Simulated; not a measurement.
# Na₃AlP₂H₂O₉, one structure, two calculations

Cell: a computed structure from the Materials Project (it need not be an observed phase).

Space group C2/m (No. 12); a = 15.4362, b = 7.1161, c = 7.1394 Å, β = 96.64°.

| site | Wyckoff | site symmetry | x | y | z |
| --- | --- | --- | --- | --- | --- |
| Na1 | 4g | 2 | 0.5000 | 0.2651 | 0.0000 |
| Na3 | 4i | m | 0.6102 | 0.0000 | 0.7093 |
| Na5 | 4f | -1 | 0.2500 | 0.7500 | 0.5000 |
| Al | 4e | -1 | 0.2500 | 0.7500 | 0.0000 |
| H9 | 4i | m | 0.0625 | 0.0000 | 0.4038 |
| H11 | 4i | m | 0.1932 | 0.0000 | 0.1752 |
| P13 | 4i | m | 0.3771 | 0.0000 | 0.7742 |
| P15 | 4i | m | 0.1198 | 0.0000 | 0.7100 |
| O17 | 4i | m | 0.4765 | 0.0000 | 0.7873 |
| O19 | 4i | m | 0.3336 | 0.0000 | 0.5698 |
| O21 | 8j | 1 | 0.3480 | 0.8203 | 0.8808 |
| O25 | 8j | 1 | 0.6704 | 0.3199 | 0.7766 |
| O29 | 4i | m | 0.0259 | 0.0000 | 0.7585 |
| O31 | 4i | m | 0.1210 | 0.0000 | 0.4842 |
| O33 | 4i | m | 0.2434 | 0.0000 | 0.1049 |

One atom of each set is listed; the run and its k-mesh use a cell of 34 atoms with edges of 8.50, 8.50, 7.14 Å.

First run. All values are calculated (DFT, PBE, plane waves and PAW, scalar-relativistic, 420 eV cutoff, Γ-centred 4×4×3 k-points, Fermi–Dirac smearing 0.02 eV), not measured.

```
site  V_zz (10²¹ V/m²)     η
 Na1              0.57  0.03
 Na5             -2.56  0.63
  Al              1.48  0.65
  H9              2.57  0.14
 H11              4.19  0.05
 P13              2.90  0.86
 P15              3.26  0.75
 O17              8.56  0.15
 O19              8.61  0.02
 O21              9.88  0.25
 O25              9.86  0.25
 O29              8.50  0.43
 O31             12.03  0.85
 O33             11.71  0.71
```

Second run. The same atoms and settings, except that the functional is r2SCAN and the cutoff is 500 eV.

Task: What does the second run give?

Result: 

| site | V_zz | η | change of V_zz |
| --- | --- | --- | --- |
| Na1 | 0.60 | 0.06 | +0.03 |
| Na5 | -2.67 | 0.63 | -0.11 |
| Al | 1.44 | 0.67 | -0.04 |
| H9 | 2.47 | 0.15 | -0.10 |
| H11 | 4.10 | 0.05 | -0.09 |
| P13 | 3.00 | 0.89 | +0.10 |
| P15 | 3.42 | 0.73 | +0.16 |
| O17 | 8.68 | 0.15 | +0.12 |
| O19 | 8.78 | 0.01 | +0.17 |
| O21 | 9.98 | 0.24 | +0.10 |
| O25 | 10.01 | 0.24 | +0.15 |
| O29 | 8.65 | 0.42 | +0.15 |
| O31 | 12.22 | 0.86 | +0.19 |
| O33 | 12.18 | 0.66 | +0.47 |

The largest change of V_zz is on O33, from 11.71 to 12.18. In per cent, |V_zz| changes by +4 to +7 on Na, -3 on Al, -4 to -2 on H, +4 to +5 on P, +1 to +4 on O (all sites that start above 0.5). The table leaves out 1 of the 15 sites, with |V_zz| up to 1.61; their tensors move by 0.08 at most along any direction. The statements above cover all sites.

For the second run: At this cell the principal stresses reach 5 GPa in size with r2SCAN, which can matter for small gradients. The largest force is 0.6 eV/Å, so the atoms aren't at the calculated equilibrium and relaxing them would move these values. With these PAW files V_zz is typically within 2 to 3 % of all-electron values, but misses above 10 % occur on Al.

Of two timed runs behind this (inputs of 34 atoms), the shorter needed 1.8 min of wall time and the longer 3.5 min, on one thread of Arm Neoverse V2. Launch command: `dft run input.yaml --threads 1 --pin off --max-ram 2560MiB --backend cpu --events-out ev --progress --plain --runs-dir out`. The hosts were shared, so the times are rough. The program was a development build.
